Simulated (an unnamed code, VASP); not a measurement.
Two plane-wave programs on HgSe

```xyz
2
Lattice="0.0000 3.0390 3.0390 3.0390 0.0000 3.0390 3.0390 3.0390 0.0000" Properties=species:S:1:pos:R:3 pbc="T T T"
Hg    0.0000    0.0000    0.0000
Se    4.5585    4.5585    4.5585
```

Alike in both runs: task relaxation of cell and atoms; functional HSEsol; k mesh 4 × 4 × 4; occupations fermi-dirac, width 0.05 eV; no spin polarisation.

|  | VASP | unnamed code |
| --- | --- | --- |
| version | VASP 6.6.1 | unnamed code |
| potentials or method | VASP PAW PBE potentials, release 64 (Hg, Se) | unnamed-code PAW |
| plane-wave cutoff (eV) | 600 | 420 |
| valence electrons in the cell | 18 | 36 |

|  | VASP | unnamed code | unnamed code less VASP |
| --- | --- | --- | --- |
| gap on the k mesh at the Fermi level, each at its own relaxed structure (eV) | none | none | - |
| relaxed volume (Å³/atom) | 28.68 | 28.56 | -0.113 |
| relaxed cell length with the largest relative difference (Å) | 4.329 | 4.323 | -0.0057 |
| energy change over the relaxation (meV/atom) | -2 | -2 | +0.8 |

A gap of «none» marks a metal or a gap that the smearing closes. The two sets of potentials don't hold the same shells in valence.

Caveats: the k mesh is coarse (spacing up to 0.45 Å⁻¹), so the values aren't converged, least of all with exact exchange; the PAW data sets were made with another functional, which shifts forces and pressure a little (VASP); the plane-wave basis is chosen anew once the cell has moved, so the energies of steps on either side of that aren't comparable (unnamed code); the PAW data sets come from PBE, with cores solved anew for the run's functional, which leaves a small shift of forces and pressure (unnamed code). The runs have no spin-orbit coupling, so splittings on Hg are missing. Zero-point motion and thermal expansion aren't in these numbers.

Run times:

|  | VASP | unnamed code |
| --- | --- | --- |
| wall time | not given | 94 s |
| run on | 1 core | 2 threads |
| processor | Intel Xeon 6975P-C (Granite Rapids) | Intel Xeon at 2.5 GHz (Skylake/Cascade Lake) |
| launch command | `mpirun -np 1 vasp_std > vasp.out` | `dft run input.yaml --threads 2 --pin off --max-ram 5632MiB --backend cpu --events-out ev --progress --plain --runs-dir out` |

Each run was timed once on a host shared with other jobs, which can slow it. The unnamed code's time covers its whole relaxation, of 4 steps. The unnamed code was a development build.
